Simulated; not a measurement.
Notes on ZnPtF₆

```
Pt F Zn
1.0
     2.46793    4.27458    0.00000
    -2.46793    4.27458    0.00000
     0.00000   -2.84972    4.56584
Pt F Zn
1 6 1
Direct
  0.00000 0.00000 0.00000
  0.23400 0.64400 0.74500
  0.86700 0.23400 0.74500
  0.64400 0.86700 0.74500
  0.76600 0.35600 0.25500
  0.13300 0.76600 0.25500
  0.35600 0.13300 0.25500
  0.50000 0.50000 0.50000
```

Level: PBE, no spin polarisation; 420 eV; 6×6×6 Γ-centred mesh; fermi-dirac occupations (width 0.1271 eV); the program, fixed geometry.

**Forces.** The largest is on F3 (and as large on other atoms): 1.65 eV/Å, components (-0.34, 1.48, -0.66). It makes 154° with the line to a nearest neighbour, Pt1 at 1.88 Å, pointing away from it.
**Charges.** Bader charges in e: Zn +1.56, Pt +2.06, F -0.60. In the mean Pt gives up most and F takes most.
**Contacts.** Pt–F at 1.88 Å: least valence density 1.05 e/Å³ and ELF 0.20 there. F–Zn at 1.94 Å: least valence density 0.54 e/Å³ and ELF 0.14 there. Both are smooth PAW fields, read partly inside the augmentation spheres.
**Stress.** The pressure is 23.1 GPa (compression positive), so with the atoms held at these fractions the cell would first expand; the forces are large, so a full relaxation may end otherwise.
**Electronic structure.** The gap is 2.46 eV, direct at the points sampled.
**Band edges.** Within 0.7 eV of the edges, the states project mainly on Pt d (53 %) and F p (43 %) below the gap and on Pt d (54 %) and F p (32 %) above it.
**Formation energy.** -1.58 eV an atom against the elements' usual phases (free molecules for gases, crystals otherwise, with no correction for O₂ or N₂), so it is bound against them; other compounds may still compete. Relaxing would lower it.

Origin: a database entry at a rescaled volume. Caveats: no spin-orbit coupling, which can shift this gap by tenths of an eV; atoms or cell far from equilibrium.

Cost: the run behind this (8 atoms in its input) needed 85 s on one thread (processor not recorded). The program was a development build.
